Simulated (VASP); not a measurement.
# BeTe: convergence, energy and pressure at two fixed cells

BeTe, R3m (no. 160), 2 atoms in the cell. RevTPSS; PAW potentials Te, Be (PBE set). VASP 6.6.1.

Wanted: energy difference within 1 meV/atom; pressure within 0.1 GPa; forces within 0.005 eV/Å; gap on the mesh within 0.01 eV.

Second cell: the displaced cell, volume scaled by 1.03.

The series start from ENCUT (eV): 520; k mesh: 6 x 6 x 6; PREC and ADDGRID: Accurate; LMAXTAU: 6; LASPH: yes; EDIFF (eV): 1e-7; ALGO and mixing: Normal; LREAL: no; GGA_COMPAT: no. Each series keeps the choices made before it, and each single choice may use up half of a tolerance. Times cover all steps of a run.

## ENCUT (eV)

| ENCUT (eV) | Energy difference (meV/atom) | Pressure (GPa) | Forces, largest deviation (eV/Å) | Gap on the mesh (eV) |
|---|---|---|---|---|
| 300 | -11.3 | 3.86 | 0.0001 | 1.665 |
| 350 | -11.2 | 3.83 | 0.0002 | 1.665 |
| 400 | -11.2 | 3.82 | 0.0002 | 1.665 |
| 450 | -11.1 | 3.83 | 0.0002 | 1.666 |
| 520 | -11.1 | 3.83 | 0.0001 | 1.666 |
| 600 | -11.1 | 3.83 | 0.0001 | 1.666 |
| 700 | -11.1 | 3.83 | 0.0001 | 1.666 |
| 800 | -11.1 | 3.82 | 0.0000 | 1.666 |
| 900 (reference) | -11.1 | 3.82 | 0.0000 | 1.666 |

Chosen: 300, the loosest value from which every tighter one stays within half of the tolerance.

## k mesh

| k mesh | Energy difference (meV/atom) | Pressure (GPa) | Forces, largest deviation (eV/Å) | Gap on the mesh (eV) | Time (s) |
|---|---|---|---|---|---|
| 4 x 4 x 4 | -13.3 | 4.37 | 0.0017 | 1.661 | 16 |
| 6 x 6 x 6 | -11.3 | 3.86 | 0.0002 | 1.665 | 24 |
| 8 x 8 x 8 | -11.1 | 3.81 | 0.0000 | 1.665 | 23 |
| 10 x 10 x 10 (reference) | -11.1 | 3.80 | 0.0000 | 1.666 | 30 |

Chosen: 8 x 8 x 8.

## PREC and ADDGRID

| PREC and ADDGRID | Energy difference (meV/atom) | Pressure (GPa) | Forces, largest deviation (eV/Å) | Gap on the mesh (eV) | Time (s) |
|---|---|---|---|---|---|
| Low | -11.2 | 3.81 | 0.0001 | 1.666 | 18 |
| Normal | -11.1 | 3.80 | 0.0000 | 1.665 | 19 |
| Accurate | -11.1 | 3.81 | 0.0000 | 1.665 | 23 |
| Accurate, ADDGRID (reference) | -11.1 | 3.81 | 0.0000 | 1.665 | 27 |

Chosen: Low.

## LMAXTAU

| LMAXTAU | Energy difference (meV/atom) | Pressure (GPa) | Forces, largest deviation (eV/Å) | Gap on the mesh (eV) | Time (s) |
|---|---|---|---|---|---|
| 0 | -11.2 | 3.81 | 0.0001 | 1.666 | 16 |
| 2 | -11.2 | 3.81 | 0.0000 | 1.666 | 15 |
| 4 | -11.2 | 3.81 | 0.0000 | 1.666 | 15 |
| 6 | -11.2 | 3.81 | 0.0000 | 1.666 | 18 |
| 8 (reference) | -11.2 | 3.81 | 0.0000 | 1.666 | 19 |

Chosen: 0.

## LASPH

| LASPH | Energy difference (meV/atom) | Pressure (GPa) | Forces, largest deviation (eV/Å) | Gap on the mesh (eV) | Time (s) |
|---|---|---|---|---|---|
| no | -11.3 | 3.84 | 0.0040 | 1.664 | 12 |
| yes (reference) | -11.2 | 3.81 | 0.0000 | 1.666 | 16 |

Chosen: yes; the one before it in the list is off by more than half of the tolerance.

## EDIFF (eV)

| EDIFF (eV) | Energy difference (meV/atom) | Pressure (GPa) | Forces, largest deviation (eV/Å) | Gap on the mesh (eV) | Time (s) |
|---|---|---|---|---|---|
| 0.0001 | -11.2 | 3.81 | 0.0000 | 1.664 | 10 |
| 1e-5 | -11.2 | 3.81 | 0.0000 | 1.664 | 14 |
| 1e-6 | -11.2 | 3.81 | 0.0000 | 1.666 | 14 |
| 1e-7 | -11.2 | 3.81 | 0.0000 | 1.666 | 16 |
| 1e-8 (reference) | -11.2 | 3.82 | 0.0000 | 1.666 | 18 |

Chosen: 0.0001.

## ALGO and mixing

| ALGO and mixing | Energy difference (meV/atom) | Pressure (GPa) | Forces, largest deviation (eV/Å) | Gap on the mesh (eV) | Time (s) |
|---|---|---|---|---|---|
| Normal | -11.2 | 3.81 | 0.0000 | 1.664 | 10 |
| Fast | -11.0 | 3.75 | 0.0001 | 1.664 | 14 |
| All | -11.2 | 3.82 | 0.0000 | 1.666 | 12 |
| Damped, TIME 0.4 | -11.2 | 3.88 | 0.0002 | 1.665 | 12 |
| Normal, LMIXTAU off | -11.2 | 3.82 | 0.0000 | 1.664 | 10 |

Chosen: Normal; no other choice that stays within half of the tolerance saves 30 % of the time.

All of these runs have EDIFF = 0.0001, as chosen above, so part of the differences may be unfinished self-consistency or another electronic state.

## LREAL

| LREAL | Energy difference (meV/atom) | Pressure (GPa) | Forces, largest deviation (eV/Å) | Gap on the mesh (eV) | Time (s) |
|---|---|---|---|---|---|
| no | -11.2 | 3.81 | 0.0000 | 1.664 | 10 |
| Auto | -21.3 | 7.80 | 0.0033 | 1.663 | 11 |

Chosen: no.

## GGA_COMPAT

| GGA_COMPAT | Energy difference (meV/atom) | Pressure (GPa) | Forces, largest deviation (eV/Å) | Gap on the mesh (eV) | Time (s) |
|---|---|---|---|---|---|
| no | -11.2 | 3.81 | 0.0000 | 1.664 | 10 |
| yes | -11.2 | 3.82 | 0.0000 | 1.665 | 11 |

Chosen: no.

## All choices together

| Input | Energy difference (meV/atom) | Pressure (GPa) | Forces, largest deviation (eV/Å) | Gap on the mesh (eV) | Time (s) |
|---|---|---|---|---|---|
| program defaults, coarse mesh (naive) | -13.6 | 4.36 | 0.0054 | 1.656 | 2.7 |
| chosen settings | -11.2 | 3.81 | 0.0003 | 1.664 | 10 |
| reference settings throughout | -10.9 | 3.77 | 0.0000 | 1.667 | 270 |

The tolerance is met.

Values of the reference run: Forces: 0.2009, 0.2009, 0.2009, -0.2009, -0.2009, -0.2009 eV/Å.

## The input

INCAR:
```
PREC = Low ; ENCUT = 300
EDIFF = 1E-4 ; ISMEAR = 0
SIGMA = 0.02 ; LREAL = F
LASPH = T ; GGA_COMPAT = F
ALGO = Normal ; NELM = 150
ISIF = 2 ; LWAVE = F
LCHARG = F ; METAGGA = RTPSS
LMIXTAU = T ; NBANDS = 11
KPAR = 4 ; LMAXTAU = 0
```

KPOINTS:
```
Automatic mesh
0
Gamma
  8 8 8
  0 0 0
```

POSCAR.step1:
```
BeTe
1.0
    0.0000000000      2.7974275263      2.7974275263
    2.7974275263      0.0000000000      2.7974275263
    2.7974275263      2.7974275263      0.0000000000
Te Be
1 1
Direct
    0.7500000000      0.7500000000      0.7500000000
    0.0052107400      0.0052107400      0.0052107400
```

POSCAR.step2:
```
BeTe
1.0
    0.0000000000      2.7700000000      2.7700000000
    2.7700000000      0.0000000000      2.7700000000
    2.7700000000      2.7700000000      0.0000000000
Te Be
1 1
Direct
    0.7500000000      0.7500000000      0.7500000000
    0.0052107400      0.0052107400      0.0052107400
```

Commands (each step's output is kept before the next begins):
```
cat potpaw_PBE.64/Te/POTCAR potpaw_PBE.64/Be/POTCAR > POTCAR
cp POSCAR.step1 POSCAR
mpirun -np 4 vasp_std > vasp.out
rm WAVECAR CHG
cp POSCAR.step2 POSCAR
mpirun -np 4 vasp_std > vasp.out
```

Limits: Spin-orbit coupling is left out, and with elements this heavy it changes the gap; one atom is displaced by 0.05 Å on purpose; pressure, forces and gap belong to that cell (POSCAR.step2), and the energy difference is that of POSCAR.step1 less this one; the gap is that of the mesh's own k points, so odd and even meshes can disagree; with a threshold this loose another algorithm can end at slightly other values.

The chosen input took VASP 6.6.1 10 s on 4 cores (Intel Xeon 6975P-C (Granite Rapids)), a shared host.

## An input that fails: few steps

The electronic loop stops at its limit of 5 steps.

Changes against the starting input:
```
- NELM = 150
+ NELM = 5
```
